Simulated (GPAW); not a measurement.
BaAl4:

```
Ba Al
1.0
     6.53041    0.00000    0.00000
     3.34170    5.61064    0.00000
    -4.93606   -2.80532    3.22673
Ba Al
1 4
Direct
  0.00000 0.00000 0.00000
  0.61994 0.61994 0.00000
  0.38006 0.38006 0.00000
  0.75000 0.25000 0.50000
  0.25000 0.75000 0.50000
```

The cell comes from a database or a generator and needn't be the stable form of this composition.

```yaml
Program: GPAW 26.7.0
Task: relaxation of cell and atoms
Functional: PBEsol
Dispersion: D3(BJ)
Potentials_or_basis: PAW data sets generated in the run's folder for this functional
Cutoff: 600 eV
Basis: pw
k_mesh: 5 × 5 × 5
Occupations: fermi-dirac, width 0.05 eV
Spin: no spin polarisation
```

At the start: pressure -3.3 GPa; volume 23.65 Å³/atom.

**Question.** How do energy, volume and symmetry change on relaxing?

**Answer.** Over 4 steps the energy falls by 16.1 meV/atom and the volume is 22.20 Å³/atom (-6.1 %); space group I4/mmm (No. 139, to 0.05 Å).

Step by step:
```tsv
step	energy change (eV)	largest force (eV/Å)	pressure (GPa)	volume (Å³)
1	0.0000	0.0600	-3.32	118.23
2	-0.0101	0.0592	-3.13	117.73
3	-0.0799	0.0254	0.31	110.46
4	-0.0804	0.0253	0.00	111.02
```

Final structure:
```
CELL_PARAMETERS angstrom
6.39877 0.00392 0.00000
3.27771 5.49554 0.00000
-4.83824 -2.74973 3.15828
ATOMIC_POSITIONS crystal
Ba 0.00000 0.00000 0.00000
Al 0.61872 0.61872 0.00000
Al 0.38128 0.38128 0.00000
Al 0.75000 0.25000 0.50000
Al 0.25000 0.75000 0.50000
```

Caveat: the k mesh is coarse (spacing up to 0.39 Å⁻¹), so the values aren't converged; the real-space grid changes only in steps as the cell moves; pairwise dispersion overbinds metals, which lowers pressure and volume.

The PBEsol+D3(BJ) cell relaxation behind this (5 atoms in its input) took 2 min of wall time on one thread of AMD EPYC 7B13 (Zen 3). The host was shared with other jobs, which can slow a run.
